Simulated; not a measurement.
# AuSb2 (Sb2Au-type): zero-pressure volume and bulk modulus with revPBE + D3(BJ)

One table from this session's results is given with a row withheld; the runs are named, their logs left out.

Program: an electronic-structure code. Level of theory: DFT revPBE + D3(BJ), scalar-relativistic, plane waves, PAW. These are calculated values, not measurements.

2 further runs of the same task are left out: 2 for a known fault of the program. Runs told in other sessions of the task aren't counted.

**The structure to begin with**

The structure is cubic, space group Fm-3m (No. 225). The conventional cell has a = 6.656 Å, b = 6.656 Å, c = 6.656 Å, α = 90.00°, β = 90.00°, γ = 90.00°. Sb (site symmetry -43m) has 4 Au at 2.88 Å in its first shell of neighbours. Around Au (site symmetry m-3m) lie 8 Sb at 2.88 Å.

As a file:

```xyz
3
Lattice="0.0000 3.3280 3.3280 3.3280 0.0000 3.3280 3.3280 3.3280 0.0000" Properties=species:S:1:pos:R:3 pbc="T T T"
Sb    1.6640    1.6640    1.6640
Sb    4.9920    4.9920    4.9920
Au    0.0000    0.0000    0.0000
```

An earlier run on this cell at PBE gave 9.40 GPa at 24.573 Å³/atom (6×6×6 mesh), a metal on this mesh. The cell is compressed at this level.

Set-up of the first run:

input.yaml

```yaml
crystal:
  lattice:
    - [0.0, 3.3280001941, 3.3280001941]
    - [3.3280001941, 0.0, 3.3280001941]
    - [3.3280001941, 3.3280001941, 0.0]
  atoms:
    - { symbol: Sb, position: [0.25, 0.25, 0.25] }
    - { symbol: Sb, position: [0.75, 0.75, 0.75] }
    - { symbol: Au, position: [0.0, 0.0, 0.0] }
basis:
  ecutwfc: 420
  ecutrho_ratio: 4
kpoints:
  mp_grid: { grid: [6, 6, 6] }
hamiltonian:
  xc: revpbe
  dispersion: d3bj
scf:
  occupations: { method: gaussian, width: 0.05 }
output:
  forces: true
  stress: true
  eigenvalues: true
```

The run is started by

```sh
$ dft run input.yaml --threads 4 --pin off --max-ram 8192MiB --backend cpu --events-out ev --progress --plain --runs-dir out
```

Steps of the session up to this table: At the given cell; Stepping to 25.193 Å³/atom; Stepping to 25.595 Å³/atom; Volume × 0.98 of the new zero; Volume × 1.02 of the new zero; Volume × 0.96 of the new zero; Volume × 1.04 of the new zero.

One table of the session follows, with a row left open; its other results are not shown here.

It belongs to the step «Energy and pressure against volume». 

```
volume (Å³/atom)  energy (meV/atom)  pressure (GPa)
          24.571              11.78            3.79
          25.083               2.88            1.79
          25.595               0.00            0.01
          26.107                  ?               ?
          26.619               9.88           -3.00
```

Estimate the missing values for volume (Å³/atom) = 26.107.

Worked estimate for «energy (meV/atom)». A straight line through the neighbours (25.595, 0.00) and (26.619, 9.88) gives 0.00 + (9.88 − 0.00) × (26.107 − 25.595) / (26.619 − 25.595) = 4.94; a parabola fitted to 3 rows on both sides gives 2.33.

As computed: energy (meV/atom): 2.53; pressure (GPa): -1.58. In «energy (meV/atom)» the line misses by +2.41 and the parabola by -0.20.

Run times: 8 of the runs behind this (inputs of 3 atoms) needed 0.79 to 1 s of wall time each (median 0.86 s), on 4 threads of Arm Neoverse V1. For example: PBE single point, 0.79 s. The hosts were shared, so the times are rough. The program was a development build.
